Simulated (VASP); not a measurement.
# IrO2 (Pa-3) in VASP: reference runs, part 2 of 2

VASP 6.6.1. Earlier steps stand in the parts before.

### 5 Equation of state, PBE, 9.43 Å³/atom (volume scaled by 0.96)

Contents of INCAR:

```
PREC     = Accurate       # precision mode
ENCUT    = 520            # plane-wave cutoff, eV
EDIFF    = 1E-7           # SCF threshold, eV
ISMEAR   = -1             # smearing method
SIGMA    = 0.05           # smearing width, eV
LREAL    = F              # projectors in reciprocal space
LASPH    = T              # aspherical terms in the spheres
NELM     = 100            # most SCF steps
ALGO     = Normal         # electronic algorithm
ISIF     = 2              # what is computed and relaxed
LWAVE    = F              # write WAVECAR
LCHARG   = F              # write CHGCAR
GGA      = PE             # functional
NBANDS   = 54             # bands
```

Contents of KPOINTS:

```
regular mesh
0
Gamma
  6 6 6
```

Contents of POSCAR:

```
IrO2
1.0
    4.8371046356      0.0000000000      0.0000000000
    0.0000000000      4.8371046356      0.0000000000
    0.0000000000      0.0000000000      4.8371046356
Ir O
4 8
Direct
    0.0000000000      0.0000000000      0.0000000000
    0.0000000000      0.5000000000      0.5000000000
    0.5000000000      0.0000000000      0.5000000000
    0.5000000000      0.5000000000      0.0000000000
    0.3498653600      0.3498653600      0.3498653600
    0.6501346400      0.8498653600      0.1501346400
    0.1501346400      0.6501346400      0.8498653600
    0.8498653600      0.1501346400      0.6501346400
    0.6501346400      0.6501346400      0.6501346400
    0.3498653600      0.1501346400      0.8498653600
    0.8498653600      0.3498653600      0.1501346400
    0.1501346400      0.8498653600      0.3498653600
```

Launch:

```bash
$ cat potpaw_PBE.64/Ir/POTCAR potpaw_PBE.64/O/POTCAR > POTCAR
$ mpirun -np 1 vasp_std > vasp.out
```

The run converged. Its results:

| Quantity | Value |
| --- | --- |
| Free energy | -83.0115 eV |
| Pressure | 20.0 GPa |
| Largest force | 0.086 eV/Å |
| Band gap on the k mesh | none (metal or under the smearing width) |

### 6 Equation of state, PBE, 9.63 Å³/atom (volume scaled by 0.98)

Contents of INCAR:

```
ALGO = Normal ; EDIFF = 1E-7
ENCUT = 520 ; GGA = PE
ISIF = 2 ; ISMEAR = -1
LASPH = T ; LCHARG = F
LREAL = F ; LWAVE = F
NBANDS = 54 ; NELM = 60
PREC = Accurate ; SIGMA = 0.05
```

Contents of KPOINTS:

```
k-points
0
Gamma
  6 6 6
```

POSCAR, as its differences from that of step 5:

```diff
@@ -2,5 +2,5 @@
 1.0
-    4.8371046356      0.0000000000      0.0000000000
-    0.0000000000      4.8371046356      0.0000000000
-    0.0000000000      0.0000000000      4.8371046356
+    4.8704650321      0.0000000000      0.0000000000
+    0.0000000000      4.8704650321      0.0000000000
+    0.0000000000      0.0000000000      4.8704650321
 Ir O
```

Potentials or basis: VASP PAW PBE potentials, release 64 (Ir, O).

Launch:

```bash
$ cat potpaw_PBE.64/Ir/POTCAR potpaw_PBE.64/O/POTCAR > POTCAR
$ mpirun -np 1 vasp_std > vasp.out
```

It converged, with:

- Free energy: -83.2517 eV
- Pressure: 12.2 GPa
- Largest force: 0.037 eV/Å
- Band gap on the k mesh: none (metal or under the smearing width)

### 7 Equation of state, PBE, 10.02 Å³/atom (volume scaled by 1.02)

Contents of INCAR:

```
PREC = Accurate
ENCUT = 520
EDIFF = 1E-7
ISMEAR = -1
SIGMA = 0.05
LREAL = F
LASPH = T
NELM = 100
ALGO = Normal
ISIF = 2
LWAVE = F
LCHARG = F
GGA = PE
NBANDS = 54
```

Contents of KPOINTS:

```
Automatic mesh
0
Gamma
  6 6 6
```

POSCAR, as its differences from that of step 6:

```diff
@@ -2,5 +2,5 @@
 1.0
-    4.8704650321      0.0000000000      0.0000000000
-    0.0000000000      4.8704650321      0.0000000000
-    0.0000000000      0.0000000000      4.8704650321
+    4.9358482036      0.0000000000      0.0000000000
+    0.0000000000      4.9358482036      0.0000000000
+    0.0000000000      0.0000000000      4.9358482036
 Ir O
```

Launch:

```bash
$ cat potpaw_PBE.64/Ir/POTCAR potpaw_PBE.64/O/POTCAR > POTCAR
$ mpirun -np 1 vasp_std > vasp.out
```

Results (log left out):

- Free energy: -83.4194 eV
- Pressure: -0.9 GPa
- Largest force: 0.046 eV/Å
- Band gap on the k mesh: none (metal or under the smearing width)

### 8 Equation of state, PBE, 10.22 Å³/atom (volume scaled by 1.04)

Contents of INCAR:

```
SYSTEM = IrO2
PREC = Accurate
ENCUT = 520
EDIFF = 1E-7
ISMEAR = -1
SIGMA = 0.05
LREAL = .False.
LASPH = .True.
NELM = 100
ALGO = Normal
ISIF = 2
LWAVE = .False.
LCHARG = .False.
GGA = PE
NBANDS = 54
```

Contents of KPOINTS:

```
Automatic mesh
0
Gamma
  6 6 6
  0 0 0
```

POSCAR, as its differences from that of step 7:

```diff
@@ -2,5 +2,5 @@
 1.0
-    4.9358482036      0.0000000000      0.0000000000
-    0.0000000000      4.9358482036      0.0000000000
-    0.0000000000      0.0000000000      4.9358482036
+    4.9679000641      0.0000000000      0.0000000000
+    0.0000000000      4.9679000641      0.0000000000
+    0.0000000000      0.0000000000      4.9679000641
 Ir O
```

Launch:

```bash
$ cat potpaw_PBE.64/Ir/POTCAR potpaw_PBE.64/O/POTCAR > POTCAR
$ mpirun -np 1 vasp_std > vasp.out
```

Hardware: 1 thread of Intel Xeon 6975P-C (Granite Rapids), shared host.

The run converged. Its results:

| Quantity | Value |
| --- | --- |
| Free energy | -83.3694 eV |
| Pressure | -6.4 GPa |
| Largest force | 0.081 eV/Å |
| Band gap on the k mesh | none (metal or under the smearing width) |

### 9 Equation of state, PBE, 10.41 Å³/atom (volume scaled by 1.06)

Contents of INCAR:

```
SYSTEM = IrO2
PREC = Accurate ; ENCUT = 520
EDIFF = 1E-7 ; ISMEAR = -1
SIGMA = 0.05 ; LREAL = .False.
LASPH = .True. ; NELM = 60
ALGO = Normal ; ISIF = 2
LWAVE = .False. ; LCHARG = .False.
GGA = PE ; NBANDS = 54
```

KPOINTS is that of step 8.

POSCAR, as its differences from that of step 8:

```diff
@@ -2,5 +2,5 @@
 1.0
-    4.9679000641      0.0000000000      0.0000000000
-    0.0000000000      4.9679000641      0.0000000000
-    0.0000000000      0.0000000000      4.9679000641
+    4.9995435928      0.0000000000      0.0000000000
+    0.0000000000      4.9995435928      0.0000000000
+    0.0000000000      0.0000000000      4.9995435928
 Ir O
```

Potentials or basis: VASP PAW PBE potentials, release 64 (Ir, O).

Launch:

```bash
$ cat potpaw_PBE.64/Ir/POTCAR potpaw_PBE.64/O/POTCAR > POTCAR
$ mpirun -np 1 vasp_std > vasp.out
```

Hardware: 1 thread of Intel Xeon 6975P-C (Granite Rapids), shared host.

Results (log left out):

```
Free energy            : -83.2431 eV
Pressure               : -11.2 GPa
Largest force          : 0.112 eV/Å
Band gap on the k mesh : none (metal or under the smearing width)
```

### 10 Equation of state, PBE

Potentials or basis: VASP PAW PBE potentials, release 64 (Ir, O).

No new run: the results of the series are fitted here.

Results:

```yaml
Equilibrium_volume: 10.00 Å³/atom
Bulk_modulus_at_fixed_shape_and_positions: 300 GPa
Pressure_derivative_of_the_bulk_modulus: 4.9
```

Energy against volume, from the lowest point:
| volume (Å³/atom) | energy (meV/atom) |
| --- | --- |
| 9.235 | 64.12 |
| 9.431 | 33.99 |
| 9.628 | 13.98 |
| 9.824 | 2.97 |
| 10.021 | 0.00 |
| 10.217 | 4.16 |
| 10.414 | 14.69 |

Caveat: the cell was scaled at fixed shape and fractional positions, which overstates the stiffness of a crystal with free parameters, most of all of layers and chains.

### 11 The runs side by side

| task | cell | gap on the mesh (eV) | pressure (GPa) | largest force (eV/Å) |
| --- | --- | --- | --- | --- |
| single point | as given | none | 5.3 | 0.01 |
| single point | atoms moved at random, drawn with an rms of 0.05 Å | none | 7.6 | 4.57 |
| equation of state | as given | - | - | - |

Alike in all rows: level PBE; potentials or basis VASP PAW PBE potentials, release 64 (Ir, O); no spin polarisation; k mesh 6 × 6 × 6; cutoff (eV) 520; smearing fermi-dirac 0.05 eV.

Caveats: the cell was scaled at fixed shape and fractional positions, which overstates the stiffness of a crystal with free parameters, most of all of layers and chains (some runs).

Total energies depend on the potentials used, so only differences within one code and one set of settings carry meaning.
